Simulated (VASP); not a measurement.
**AlPt under changes of volume**

One of the cells (15.069 Å³/atom); the others are scaled copies at fixed shape and fractional positions:

```xyz
2
Lattice="3.1120 0.0000 0.0000 0.0000 3.1120 0.0000 0.0000 0.0000 3.1120" Properties=species:S:1:pos:R:3 pbc="T T T"
Pt    1.5560    1.5560    1.5560
Al    0.0000    0.0000    0.0000
```

Measurements of this composition are mostly on another form, of space group No. 198.

- Program: VASP 6.6.1
- Functional: PBE
- Potentials or basis: VASP PAW PBE potentials, release 64 (Pt, Al)
- Cutoff: 520 eV
- k mesh: 9 × 9 × 9
- Occupations: fermi-dirac, width 0.05 eV
- Spin: no spin polarisation

| volume (Å³/atom) | energy over the lowest point (meV/atom) | pressure (GPa) |
| --- | --- | --- |
| 13.888 | 29.54 | 12.8 |
| 14.183 | 10.48 | 7.9 |
| 14.478 | 0.00 | 3.5 |
| 15.069 | 1.13 | -3.9 |
| 15.365 | 11.16 | -7.0 |
| 15.660 | ? | ? |

Q: What does the run at 15.660 Å³/atom give?

A: Energy over the lowest point 26.56 meV/atom; pressure -9.7 GPa.

Worked out: A Birch-Murnaghan fit of order 3 (a polynomial in V^(-2/3)) to the other rows has its minimum at 14.74 Å³/atom with B0 = V·E''(V) = 186 GPa and B' = 4.9. It gives 26.52 meV/atom at 15.660 Å³/atom, against the run's 26.56, and -dE/dV = -9.7 GPa, against -9.7.

Energies are extrapolated to zero smearing.

Time and hardware: 6 timed runs behind this (PBE equation of state; inputs of 2 atoms) took 6.4 to 7.2 s of wall time each (median 7 s), on one MPI rank of AMD EPYC 9R45 (Zen 5). Launch command: `mpirun -np 1 vasp_std > vasp.out`. The hosts were shared with other jobs.
